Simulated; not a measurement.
# TaS2 (P-3m1): notebook

The runs below take TaS2 through band structure, single point, equation of state, with PBEsol, LDA.

All numbers are computed with an electronic-structure code; they aren't measurements. Logs are shortened: lines on timing, memory, paths and dates and some standing lists are left out, and cuts for length are marked.

## (1) The structure

It takes space group P-3m1 (No. 164, trigonal). The conventional cell has a = 3.350 Å, b = 3.350 Å, c = 5.860 Å, α = 90.00°, β = 90.00°, γ = 120.00°. Ta (site symmetry -3m) is surrounded by 6 S at 2.43 Å. Around S (site symmetry 3m) lie 3 Ta at 2.43 Å.

## (2) Band structure, PBEsol

Contents of input.yaml:

```yaml
crystal:
  lattice:
    - [3.35, 0.0, 0.0]
    - [-1.675, 2.9011851027, 0.0]
    - [0.0, 0.0, 5.86]
  atoms:
    - { symbol: Ta, position: [0.0, 0.0, 0.0] }
    - { symbol: S, position: [0.6666666667, 0.3333333333, 0.75] }
    - { symbol: S, position: [0.3333333333, 0.6666666667, 0.25] }
kpoints:
  mp_grid: { grid: [9, 9, 5] }
  band_path:
    path:
      - [0.0, 0.0, 0.0]
      - [0.5, 0.0, 0.0]
      - [0.3333333333, 0.3333333333, 0.0]
      - [0.0, 0.0, 0.0]
      - [0.0, 0.0, 0.5]
      - [0.5, 0.0, 0.5]
      - [0.3333333333, 0.3333333333, 0.5]
      - [0.0, 0.0, 0.5]
    npoints: 6
scf:
  occupations: { method: fermi_dirac, width: 0.05 }
hamiltonian:
  xc: pbesol
  pseudopotentials: { kind: all_electron, lapw: { basis_error: 0.002 } }
output:
  forces: true
  stress: true
  eigenvalues: true
```

Potentials or basis: all-electron LAPW, scalar-relativistic.

On the command line:

```console
dft run input.yaml --threads 2 --pin off --max-ram 8192MiB --backend cpu --events-out ev --progress --plain --runs-dir out
```

Log:

```text
Warning: RAYON_NUM_THREADS=2 ignored (pool sized by the plan → 2); use --threads N
LAPW: plane waves up to 8.236 Å⁻¹, error target 2.0e-3 eV per atom; small_component_spin mean_spin; S in spheres of 1.033 Å, 14 of its electrons in bands, Dirac shells []; Ta in spheres of 1.394 Å, 37 of its electrons in bands, Dirac shells [] (how accurate: hamiltonian.pseudopotentials.lapw.basis_error, Limitations)
Engine: dft, x86_64-unknown-linux-gnu
Pseudopotentials: kind: all_electron
Pseudopotential: Ta, LAPW, valence charge 37, lapw/all_electron/scalar/gaussian/Ta, Koelling and Harmon's equation, gaussian nucleus
Pseudopotential: S, LAPW, valence charge 14, lapw/all_electron/scalar/gaussian/S, Koelling and Harmon's equation, gaussian nucleus
Functional definition: PBEsol
  exchange = pbesol_x
  correlation = pbesol_c
Crystal: 3 atoms, lattice volume = 56.953 Å³
Basis set: ecut = 258.4424045463257 eV, 549 PW (Γ), exchange–correlation at level 2
Bands: 39, of which v1, the nominal top of the filled ones, is band 33 counted from 1 (32 counted from 0)
Symmetry: 12 space group operations
Space group: P-3m1 (ITA 164), of the structure as read, at distance tolerance 3.8e-5 Å
k-points: 50 of 405
Non-local potential: Ta, projectors of the file, none
Non-local potential: S, projectors of the file, none
Initial density: superposition of atomic densities (chi_scale 0.1, normalization cell, long waves kept (reshape's long-wave potential 0.17 eV rms))
Initial wavefunctions: plane waves of lowest kinetic energy (no species holds an atomic orbital)
Functional: x = pbesol(κ = 0.804, μ = 0.12345679012345678), c = pbesol(β = 0.046)
iter 1 solved again at ethr=1.92e-3 eV; its pass at ethr=1.00e-1 eV (dr2=1.25e0 eV) is discarded
SCF iter   1: F=—  HF=-446138.179645 eV  |F-HF|=—  |Δ(HF+E_count)|=         —  Δρ=4.27e-2  dr2=1.25e0  ethr=1.92e-3  ⟨swp⟩=2.0  Hψ=13002  notcnv=0
preconditioner: auto → LDOS  [metal: Δε(μ)=0.048 eV  Ē_g=16.356 eV  σ=0.050 eV  W_gap=0.23  n_scr=22 (ndim 8)  ℏωp=27.4 eV  f_vac=0.112  D(μ)=1.33/eV (n_scr^D=2)  β→1.0]
SCF iter   2: F=—  HF=-446137.885491 eV  |F-HF|=—  |Δ(HF+E_count)|=   2.94e-1  Δρ=2.37e-2  dr2=3.82e-1  ethr=1.92e-3  ⟨swp⟩=3.0  Hψ=6579  notcnv=0
iter 3 solved again at ethr=4.11e-5 eV; its pass at ethr=5.88e-4 eV (dr2=2.67e-2 eV) is discarded
SCF iter   3: F=—  HF=-446137.678279 eV  |F-HF|=—  |Δ(HF+E_count)|=   2.07e-1  Δρ=5.98e-3  dr2=2.67e-2  ethr=4.11e-5  ⟨swp⟩=2.0  Hψ=10439  notcnv=0
SCF iter   4: F=—  HF=-446137.637008 eV  |F-HF|=—  |Δ(HF+E_count)|=         —  Δρ=2.92e-3  dr2=5.44e-3  ethr=4.11e-5  ⟨swp⟩=2.0  Hψ=5586  notcnv=0
the basis was enlarged: its passes take 3.4 MiB over the memory plan, 2 of 2 planned eigensolver slots
SCF iter   5: F=—  HF=-446137.632680 eV  |F-HF|=—  |Δ(HF+E_count)|=   4.33e-3  Δρ=7.36e-4  dr2=2.98e-4  ethr=8.37e-6  ⟨swp⟩=2.2  Hψ=5554  notcnv=0
SCF iter   6: F=—  HF=-446137.632658 eV  |F-HF|=—  |Δ(HF+E_count)|=   2.18e-5  Δρ=1.62e-4  dr2=1.27e-5  ethr=4.59e-7  ⟨swp⟩=2.0  Hψ=5544  notcnv=0
SCF iter   7: F=—  HF=-446137.632659 eV  |F-HF|=—  |Δ(HF+E_count)|=   1.32e-6  Δρ=2.01e-5  dr2=1.72e-7  ethr=1.96e-8  ⟨swp⟩=2.0  Hψ=5545  notcnv=0
SCF iter   8: F=-446137.632659 eV  HF=-446137.632659 eV  |F-HF|=1.86e-9  |Δ(HF+E_count)|=   2.91e-8  Δρ=2.49e-6  dr2=1.82e-9  ethr=2.64e-10  ⟨swp⟩=3.0  Hψ=5694  notcnv=0
SCF 1 converged in 8 iterations: F = -446137.632659 eV  dr2 = 1.82e-9
NSCF: frozen V_eff on 43 k-points
SCF converged after 8 iterations
Free energy (F): -446137.632659 eV
Harris-Foulkes:  -446137.632659 eV  (|F-HF|=1.86e-9)
Internal energy: -446137.617508 eV  (E = F + TS)
E sigma→0 (E₀):  -446137.625084 eV
Entropy (-TS):   -0.015151 eV (-5.050 meV/atom)
Fermi energy:    13.109464 eV
--- Per-component energies (eV) ---
  E_band       = -4687.564091
  E_kinetic    = 495541.801026
  E_xc         = -9858.677716
  E_electrostatic = -931820.740818  (all electrons and nuclei)
  E_smearing   = -0.015151  (= −TS)
  E_closure    = 0.000000  (closes the sum)
  E_atoms      = -446115.236460  (free atoms, spherical and without spin; not in F)
  Σ components = -446137.632659   (vs F -446137.632659, Δ=0.00e0)
  Basis errors (estimates in eV, not in F): energy 9.4e-4 per atom: plane waves 8.6e-4 (5.0e-4 summed), levels above the bands 8.1e-64, relativity 4.8e-8, radial functions 7.2e-5, core shells 2.7e-6; eigenvalues (radial functions only) 2.8e-6; not estimated: angular momenta, meshes, grids; target (lapw.basis_error) 2.0e-3; muffin-tin radii S 1.033 Å, Ta 1.394 Å
--- Forces (eV/Å), atoms counted from 1 ---
  atom   1  Ta     0.00000000     0.00000000     0.00000000
  atom   2  S     -0.00000000    -0.00000000    -0.98769821
  atom   3  S      0.00000000     0.00000000     0.98769821
  max |Σ_I F_I| component: 5.78e-19 eV/Å
--- Stress (GPa, compression-positive) ---
        2.587401      -0.000000       0.000000
       -0.000000       2.587401       0.000000
        0.000000       0.000000       8.040643
  P = ⅓ Tr σ = 4.4051 GPa (44.051 kbar)
--- Band table (eV; the first three rows and the last of 50) ---
  k-point 0: bands = ["-204.2939", "-204.2939", "-204.2693", "-204.2633", "-204.2633", "-192.3168", "-192.3168", "-137.3726", "-137.3726", "-137.3726", "-137.3726", "-137.3596", "-137.3596", "-55.5355", "-22.0548", "-22.0142", "-22.0142", "-7.3987", "-7.3655", "-7.3511", "-7.3511", "-7.3401", "-7.3290", "-7.3290", "-2.0120", "0.1069", "6.1141", "8.8656", "8.8656", "11.8201", "12.3696", "12.3696", "13.1311", "13.1311", "13.3707", "17.2210", "17.2210", "18.2203", "18.5620"]
  k-point 1: bands = ["-204.2939", "-204.2939", "-204.2693", "-204.2633", "-204.2633", "-192.3168", "-192.3168", "-137.3726", "-137.3726", "-137.3726", "-137.3726", "-137.3596", "-137.3596", "-55.5355", "-22.0549", "-22.0142", "-22.0142", "-7.3987", "-7.3655", "-7.3511", "-7.3511", "-7.3401", "-7.3290", "-7.3290", "-1.9328", "-0.0589", "6.4620", "8.8753", "8.8753", "10.9647", "12.3204", "12.3204", "13.1210", "13.1210", "13.8866", "17.3616", "17.3616", "18.2257", "19.0886"]
  k-point 2: bands = ["-204.2939", "-204.2939", "-204.2693", "-204.2633", "-204.2633", "-192.3168", "-192.3168", "-137.3726", "-137.3726", "-137.3726", "-137.3726", "-137.3596", "-137.3596", "-55.5355", "-22.0550", "-22.0142", "-22.0142", "-7.3988", "-7.3655", "-7.3511", "-7.3511", "-7.3401", "-7.3290", "-7.3290", "-1.7750", "-0.3462", "7.2043", "8.8914", "8.8914", "9.7858", "12.2436", "12.2436", "13.1041", "13.1041", "14.3076", "17.6033", "17.6033", "18.4373", "19.9513"]
  k-point 49: bands = ["-204.2939", "-204.2939", "-204.2693", "-204.2633", "-204.2633", "-192.3168", "-192.3168", "-137.3726", "-137.3726", "-137.3726", "-137.3726", "-137.3596", "-137.3596", "-55.5204", "-22.2272", "-22.2272", "-21.9864", "-7.3862", "-7.3752", "-7.3497", "-7.3497", "-7.3349", "-7.3349", "-7.3293", "0.2020", "0.2020", "7.5270", "7.5270", "7.5968", "9.3972", "9.5719", "9.5719", "14.3401", "14.6231", "14.6231", "18.1131", "18.1131", "20.1610", "21.4858"]
```

It took 7.4 s on 2 threads of Intel Xeon 6975P-C (Granite Rapids), shared host; peak memory 0.44 GiB.

What came out:

| Quantity | Value |
| --- | --- |
| Free energy | -446137.6327 eV |
| Pressure | 4.4 GPa |
| Largest force | 0.988 eV/Å |
| Band gap along the path | none (metal or under the smearing width) |

Forces in eV/Å, atoms in the order of the input:
```
Ta   0.000  0.000  0.000
S    0.000  0.000 -0.988
S    0.000  0.000  0.988
```

Stress tensor (GPa, compression positive):
```
2.59 0.00 0.00
0.00 2.59 0.00
0.00 0.00 8.04
```

Levels at the corners of the path, in eV from the Fermi level:
```csv
point,band 28,band 29,band 30,band 31,band 32,band 33,band 34,band 35,band 36,band 37
Γ,-4.24,-4.24,-1.29,-0.74,-0.74,0.02,0.02,0.26,4.11,4.11
M,-4.63,-4.49,-4.08,-3.44,-2.23,-0.81,2.46,3.00,4.45,5.24
K,-5.51,-5.51,-3.78,-3.78,-3.16,1.15,2.15,2.15,4.17,4.17
Γ,-4.24,-4.24,-1.29,-0.74,-0.74,0.02,0.02,0.26,4.11,4.11
A,-4.22,-4.22,-3.56,-0.88,-0.88,-0.01,-0.01,1.25,4.54,4.54
L,-5.27,-4.37,-4.21,-2.20,-1.94,-1.26,2.45,2.99,4.33,4.53
H,-5.59,-5.47,-3.78,-3.51,-3.51,1.24,1.46,1.46,5.09,5.09
A,-4.22,-4.22,-3.56,-0.88,-0.88,-0.01,-0.01,1.25,4.54,4.54
```

Caveat: spin-orbit coupling is left out, which moves the levels of the heavy elements; this functional lacks dispersion, which binds the layers, so the pressure and a relaxed spacing across them are unreliable.

## (3) Band structure, LDA

Changes to input.yaml since step 2:

```diff
@@ -25,3 +25,3 @@
 hamiltonian:
-  xc: pbesol
+  xc: lda
   pseudopotentials: { kind: all_electron, lapw: { basis_error: 0.002 } }
```

Potentials or basis: all-electron LAPW, scalar-relativistic.

On the command line:

```console
dft run input.yaml --threads 2 --pin off --max-ram 8192MiB --backend cpu --events-out ev --progress --plain --runs-dir out
```

Log:

```text
Warning: RAYON_NUM_THREADS=2 ignored (pool sized by the plan → 2); use --threads N
LAPW: plane waves up to 8.244 Å⁻¹, error target 2.0e-3 eV per atom; small_component_spin mean_spin; S in spheres of 1.034 Å, 14 of its electrons in bands, Dirac shells []; Ta in spheres of 1.393 Å, 37 of its electrons in bands, Dirac shells [] (how accurate: hamiltonian.pseudopotentials.lapw.basis_error, Limitations)
[... 61 lines left out ...]
  k-point 1: bands = ["-204.2712", "-204.2712", "-204.2461", "-204.2404", "-204.2404", "-191.8567", "-191.8567", "-137.5546", "-137.5546", "-137.5546", "-137.5546", "-137.5418", "-137.5418", "-55.7081", "-22.2250", "-22.1867", "-22.1867", "-7.6037", "-7.5705", "-7.5563", "-7.5563", "-7.5447", "-7.5339", "-7.5339", "-2.0433", "-0.1701", "6.3163", "8.7214", "8.7214", "10.8083", "12.1743", "12.1743", "12.9259", "12.9259", "13.7000", "17.1756", "17.1756", "18.0911", "18.8655"]
  k-point 2: bands = ["-204.2712", "-204.2712", "-204.2461", "-204.2404", "-204.2404", "-191.8567", "-191.8567", "-137.5546", "-137.5546", "-137.5546", "-137.5546", "-137.5418", "-137.5418", "-55.7081", "-22.2252", "-22.1867", "-22.1867", "-7.6037", "-7.5705", "-7.5563", "-7.5563", "-7.5447", "-7.5339", "-7.5339", "-1.8834", "-0.4613", "7.0680", "8.7374", "8.7374", "9.6164", "12.0969", "12.0969", "12.9091", "12.9091", "14.1230", "17.4181", "17.4181", "18.3219", "19.7329"]
  k-point 49: bands = ["-204.2712", "-204.2712", "-204.2461", "-204.2404", "-204.2404", "-191.8567", "-191.8567", "-137.5546", "-137.5546", "-137.5546", "-137.5546", "-137.5418", "-137.5418", "-55.6930", "-22.3993", "-22.3993", "-22.1570", "-7.5911", "-7.5802", "-7.5549", "-7.5549", "-7.5398", "-7.5398", "-7.5341", "0.0894", "0.0894", "7.3930", "7.3930", "7.4562", "9.2559", "9.4304", "9.4304", "14.1372", "14.4210", "14.4210", "17.9185", "17.9185", "19.9279", "21.3009"]
```

It took 7.4 s on 2 threads of Intel Xeon 6975P-C (Granite Rapids), shared host; peak memory 0.43 GiB.

What came out:

```
Free energy             : -445983.3502 eV
Pressure                : 1.4 GPa
Largest force           : 0.772 eV/Å
Band gap along the path : none (metal or under the smearing width)
```

Forces in eV/Å, atoms in the order of the input:
```
Ta   0.000  0.000  0.000
S    0.000  0.000 -0.772
S    0.000  0.000  0.772
```

Levels at the corners of the path, in eV from the Fermi level:
```
point  band 28  band 29  band 30  band 31  band 32  band 33  band 34  band 35  band 36  band 37
    Γ    -4.22    -4.22    -1.25    -0.70    -0.70     0.01     0.01     0.24     4.11     4.11
    M    -4.57    -4.46    -4.05    -3.39    -2.18    -0.79     2.42     2.95     4.41     5.23
    K    -5.46    -5.46    -3.74    -3.74    -3.11     1.13     2.14     2.14     4.14     4.14
    Γ    -4.22    -4.22    -1.25    -0.70    -0.70     0.01     0.01     0.24     4.11     4.11
    A    -4.19    -4.19    -3.55    -0.84    -0.84    -0.02    -0.02     1.25     4.53     4.53
    L    -5.22    -4.33    -4.18    -2.14    -1.89    -1.25     2.41     2.94     4.34     4.52
    H    -5.54    -5.43    -3.74    -3.47    -3.47     1.22     1.44     1.44     5.08     5.08
    A    -4.19    -4.19    -3.55    -0.84    -0.84    -0.02    -0.02     1.25     4.53     4.53
```

Caveat: spin-orbit coupling is left out, which moves the levels of the heavy elements.

(Continued in part 2 of 3.)
